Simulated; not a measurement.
**Stress against strain in Pd**

```
CELL_PARAMETERS angstrom
0.00000 1.94490 1.94490
1.94490 0.00000 1.94490
1.94490 1.94490 0.00000
ATOMIC_POSITIONS crystal
Pd 0.00000 0.00000 0.00000
```

The geometry is COD entry 9008478, unchecked; take it as a test cell.

Spin polarisation is left out, and whether a magnetic state lies lower isn't shown here.

All numbers below come from an electronic-structure code, DFT, PBE, all-electron LAPW, scalar-relativistic.

Sampling and basis: a Γ-centred 18×18×18 k mesh, Fermi–Dirac smearing of 0.05 eV, basis error target 0.25 meV/atom, no spin polarisation.

The strain is applied along the Cartesian axes of the cell as listed (the other components stay zero). Fractional coordinates are held (clamped ions).

σ is the change of stress from the unstrained cell, whose pressure is 7.51 GPa (positive in compression); in σ tension is positive, so slopes are stress–strain coefficients at that pressure. In a metal the k mesh adds noise.

Only quantities that a quadratic follows smoothly over the whole series are listed; rougher ones are left out.

| εzz | σzz (GPa) | σxx (GPa) |
| --- | --- | --- |
| -0.0300 | -8.16 | -6.35 |
| -0.0100 | -2.58 | -1.96 |
| 0.0000 | 0.00 | 0.00 |
| 0.0100 | 2.43 | 1.82 |
| 0.0200 | 4.72 | 3.50 |
| 0.0300 | 6.86 | 5.07 |

Fit the series and read off the stiffness at zero strain.

Least-squares fits y = p0 + p1 x + p2 x² to the rows give σzz (GPa): p1 = 250, p2 = -720; σxx (GPa): p1 = 190, p2 = -710. So C11 = 250 GPa and C12 = 190 GPa, which gives B = (C11 + 2 C12)/3 = 210 GPa.

One run, at εzz = -0.0200, is withheld. Predict its row.

The fits give -5.30, -4.09; the run gave -5.30, -4.07.

Time and hardware: 7 timed runs behind this took 23 to 57 s of wall time each (median 51 s), on one thread of Arm Neoverse V1 (where recorded). Launch command of the longest: `dft run input.yaml --threads 1 --pin off --max-ram 3072MiB --backend cpu --events-out ev --progress --plain --runs-dir out`. Some hosts were shared, so the times are rough. The program was a development build.
